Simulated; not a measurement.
MoSe2, DFT, PBE, PAW with the program's default frozen-core files, scalar-relativistic, run on 1 thread of Arm Neoverse V1 on a shared host.

The cell comes from COD entry 1528933, which wasn't checked; take it as a given geometry. The listed cell was then made from it by scaling, straining or moving an atom.

Command: `dft run input.yaml --threads 1 --pin off --max-ram 4096MiB --backend cpu --events-out ev --progress --plain --runs-dir out`

```yaml
crystal:
  lattice:
    - [1.6295409368, 0.9408158985, 6.464]
    - [-1.6295409368, 0.9408158985, 6.464]
    - [0.0, -1.8816317971, 6.464]
  atoms:
    - { symbol: Mo, position: [0.6667, 0.6667, 0.6667] }
    - { symbol: Se, position: [0.2503666667, 0.2503666667, 0.2503666667] }
    - { symbol: Se, position: [0.4167, 0.4167, 0.4167] }
kpoints:
  mp_grid: { grid: [13, 13, 13] }
scf:
  occupations: { method: fermi_dirac, width: 0.08 }
hamiltonian:
  xc: pbe
  pseudopotentials: { kind: paw }
output:
  forces: true
  stress: true
  eigenvalues: true
  efg: { contact_densities: true }
  write_density: true
  write_potential: true
  elf: true
  volumetric_format: npy
```

Problem. How large is the problem that the program sets up?

Solution. 231 irreducible k-points, 1197 plane waves at Γ, 28 bands.

Problem. About how long does it take, and how much memory does it use?

Solution. 58 s of wall time for 7 SCF iterations, with a peak of 0.62 GiB. Times on shared machines scatter by tens of per cent.

Problem. And the same cell and mesh by crystal-made all-electron datasets, asked for forces, stress, eigenvalues, efg, on the same hardware?

Solution. 74 s, peak memory 1.2 GiB.
